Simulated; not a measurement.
PtS2:

```xyz
3
Lattice="3.5432 0.0000 0.0000 -1.7716 3.0685 0.0000 0.0000 0.0000 5.0388" Properties=species:S:1:pos:R:3 pbc="T T T"
Pt    0.0000    0.0000    0.0000
S     1.7716    1.0228    3.8950
S     0.0000    2.0457    1.1438
```

* Program: an electronic-structure code
* Task: relaxation of cell and atoms
* Functional: BLYP
* Potentials or basis: built-in PAW
* Cutoff: 420 eV (not typed: the program's choice for these potentials)
* k mesh: 9 × 9 × 5
* Occupations: fermi-dirac, width 0.05 eV
* Spin: no spin polarisation

At the start: volume 18.26 Å³/atom.

**Question.** Where does the relaxation end?

**Answer.** It ends after 31 steps and the volume is 32.94 Å³/atom (+80.4 %); space group P-3m1 (No. 164, to 0.05 Å).

The path:
```tsv
step	energy change (eV)	largest force (eV/Å)	volume (Å³)
1	0.0000	1.8435	54.78
2	-0.4242	0.0246	61.42
3	-0.4573	0.0843	64.53
4	-0.4735	0.0883	66.44
5	-0.4752	0.0045	67.27
6	-0.4752	0.0019	67.36
7	-0.4906	0.0048	67.36
8	-0.5001	0.0189	69.14
9	-0.5100	0.0269	71.82
10	-0.5149	0.0271	74.57
11	-0.5150	0.0139	75.85
12	-0.5151	0.0004	75.64
13	-0.5201	0.0021	75.64
14	-0.5232	0.0398	77.68
15	-0.5263	0.0079	80.35
16	-0.5276	0.0058	83.08
17	-0.5276	0.0006	83.41
18	-0.5275	0.0039	83.67
19	-0.5303	0.0030	83.67
20	-0.5316	0.0017	85.40
21	-0.5330	0.0226	88.27
22	-0.5336	0.0043	91.07
23	-0.5335	0.0021	91.68
24	-0.5335	0.0033	91.44
25	-0.5353	0.0040	91.44
26	-0.5359	0.0109	93.17
27	-0.5365	0.0292	96.11
28	-0.5365	0.0229	98.90
29	-0.5366	0.0143	98.63
30	-0.5365	0.0002	98.81
31	-0.5378	0.0006	98.81
```

Final structure:
```cif
data_structure
_symmetry_space_group_name_H-M 'P 1'
_symmetry_Int_Tables_number 1
_cell_length_a 3.6410
_cell_length_b 3.6410
_cell_length_c 8.6064
_cell_angle_alpha 90.000
_cell_angle_beta 90.000
_cell_angle_gamma 120.000
_cell_volume 98.81
loop_
_atom_site_label
_atom_site_type_symbol
_atom_site_fract_x
_atom_site_fract_y
_atom_site_fract_z
_atom_site_occupancy
Pt1 Pt 0.00000 0.00000 0.00000 1
S1 S 0.66667 0.33333 0.85493 1
S2 S 0.33333 0.66667 0.14507 1
```

Caveat: the volume moved by over 15 %; the plane-wave basis is chosen anew once the cell has moved, so the energies of steps on either side of that aren't comparable; the volume moved by +80 % from the deposited cell, more than functionals usually miss; the PAW data sets come from PBE, with cores solved anew for the run's functional, which leaves a small shift of forces and pressure.

The BLYP cell relaxation behind this (3 atoms in its input) needed 25 s (wall time) on 2 threads of AMD EPYC 9R45 (Zen 5), with a peak memory of 0.49 GiB. Command: `dft run input.yaml --threads 2 --pin off --max-ram 5632MiB --backend cpu --events-out ev --progress --plain --runs-dir out`. The host was shared, and the program was a development build.
